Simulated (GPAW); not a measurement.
**HfS2: equation of state with PBE**

Crystal: HfS2.

```
CELL_PARAMETERS angstrom
3.63966 0.00000 0.00000
-1.81983 3.15204 0.00000
0.00000 0.00000 6.05556
ATOMIC_POSITIONS crystal
Hf 0.00000 0.00000 0.00000
S 0.33333 0.66667 0.23605
S 0.66667 0.33333 0.76395
```

The cell is a database's computed one.

```json
{"Program": "GPAW 26.7.0", "Task": "equation of state", "Functional": "PBE", "Potentials or basis": "GPAW PAW data sets (gpaw-data 1.2.1)", "Cutoff": "600 eV", "Basis": "pw", "k mesh": "8 × 8 × 5", "Occupations": "fermi-dirac, width 0.05 eV", "Spin": "no spin polarisation"}
```

```
Equilibrium volume                        : 23.66 Å³/atom
Bulk modulus at fixed shape and positions : 92 GPa
Pressure derivative of the bulk modulus   : 4.1
```

Energy against volume, from the lowest point:
```csv
volume (Å³/atom),energy (meV/atom)
21.768,49.99
22.231,27.49
22.694,12.10
23.157,3.14
23.620,0.00
24.084,2.14
24.547,9.03
```

It took 5 min on 1 thread of Arm Neoverse V1, on a shared host, peak memory 0.36 GiB.

Caveat: the cell was scaled at fixed shape and fractional positions, which overstates the stiffness of a crystal with free parameters, most of all of layers and chains; this functional lacks dispersion, which binds the layers, so the pressure and a relaxed spacing across them are unreliable. The run has no spin-orbit coupling, so splittings on Hf are missing.
